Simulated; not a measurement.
# Band structure of CuI

```xyz
2
Lattice="0.0000 3.0315 3.0315 3.0315 0.0000 3.0315 3.0315 3.0315 0.0000" Properties=species:S:1:pos:R:3 pbc="T T T"
Cu    4.5473    4.5473    4.5473
I     0.0000    0.0000    0.0000
```

Atoms are numbered in the order listed.

The cell is COD entry 9004456, as deposited and not checked against the literature; nothing was relaxed. It differs from other determinations.

No spin–orbit coupling, which matters for the heavy atoms here.

Theory: DFT, PBE, all-electron LAPW, scalar-relativistic.

The runs use a Γ-centred 9×9×9 k mesh, Fermi–Dirac smearing of 0.03 eV, basis error target 1 meV/atom, no spin polarisation.

Points in fractions of the reciprocal vectors of this cell: Γ (0, 0, 0), X (-0.5, -0.5, 0), U (-0.375, -0.375, 0.25), K (-0.375, 0, 0.375), L (0, 0, 0.5), W (-0.5, -0.25, 0.25). The path joins them by straight lines in the order Γ–X–U–K–Γ–L–W–X; legs that retrace an earlier one aren't tabulated. Energies are in eV from the top of the valence band.

**Question.** Is there a gap, and where are the band edges?

**Answer.** 1.12 eV, direct at Γ.

**Question.** List the levels between -20 and 4.5 eV at the symmetry points.

**Answer.** 
Γ: -14.03, -3.65 (×3), -1.85 (×2), 0.00 (×3), 1.12
X: -13.29, -5.59, -3.76 (×2), -1.87, -1.79, -1.76, -1.49 (×2), 2.71, 2.90
U: -13.31, -5.28, -4.41, -3.70, -1.97, -1.82, -1.71, -1.50, -1.24, 3.09
K: -13.31, -5.28, -4.41, -3.70, -1.97, -1.82, -1.71, -1.50, -1.24, 3.09
L: -13.48, -5.60, -3.63 (×2), -1.82 (×2), -1.77, -0.71 (×2), 2.14
W: -13.29, -5.12, -4.54, -3.86, -1.91, -1.90, -1.76, -1.60, -1.25, 4.49

Kohn–Sham gaps of semilocal functionals usually fall short of measured ones.

Cost: the run behind this (2 atoms in its input) took 27 s of wall time on one thread of Arm Neoverse V2, with a peak memory of 0.32 GiB. Command: `dft run input.yaml --threads 1 --pin off --max-ram 2048MiB --backend cpu --events-out ev --progress --plain --runs-dir out`. The host was shared, and the program was a development build.
